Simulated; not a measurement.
**Convergence of HgPd**

```yaml
crystal:
  lattice:
    - [3.02995, 0.00000, 0.00000]
    - [0.00000, 3.02995, 0.00000]
    - [0.00000, 0.00000, 3.69200]
  atoms:
    - { symbol: Hg, position: [0.00000, 0.00000, 0.00000] }
    - { symbol: Pd, position: [0.50000, 0.50000, 0.50000] }
```

Atoms are numbered in the order listed.

The conventional cell has a = 3.030 Å, b = 3.030 Å, c = 3.692 Å, α = 90.00°, β = 90.00°, γ = 90.00°. Around Hg (atom 1) lie 8 Pd at 2.83 Å and 4 Hg at 3.03 Å. Pd (atom 2) has 8 Hg at 2.83 Å and 4 Pd at 3.03 Å as nearest neighbours.

The geometry is COD entry 1537801, unchecked; take it as a test cell.

Spin polarisation is left out, and whether a magnetic state lies lower isn't shown here.

Spin–orbit coupling is left out, though it moves levels of the heavy atoms by tenths of an eV or more.

Theory: DFT, PBE, PAW with the program's default frozen-core files, scalar-relativistic.

Numerical set-up: a Γ-centred 11×11×9 k mesh, Fermi–Dirac smearing of 0.05 eV, cutoff 420 eV, no spin polarisation. One setting is then changed at a time.

P includes the program's estimate of the Pulay (finite-basis) term, listed apart; without it the pressure would be far more sensitive to the cutoff.

```csv
PAW cutoff (eV),free energy less the base's (meV/atom),P (GPa),Pulay term in P (GPa),Vzz Hg1 (10²¹ V/m²)
420 (base),0.0,8.29,0.07,-9.43
150,57816,-57.39,?,2.61
300,150,7.87,14.63,-9.30
350,7.4,8.26,?,-9.41
500,-1.8,8.28,0.03,-9.43
600,-2.2,8.27,0.01,-9.42
```

Give the missing entry: row "350", column "Pulay term in P (GPa)".

1.14.

Fill in "Pulay term in P (GPa)" for the row "150".

1712.88.

Run times: 6 timed runs behind this (inputs of 2 atoms) took 5 to 16 s of wall time each (median 6.2 s), on one thread of Intel Xeon Platinum 8259CL (Skylake/Cascade Lake), where recorded. Launch command: `dft run input.yaml --threads 1 --pin off --max-ram 2048MiB --backend cpu --events-out ev --progress --plain --runs-dir out`. Some hosts were shared, and the program was a development build.
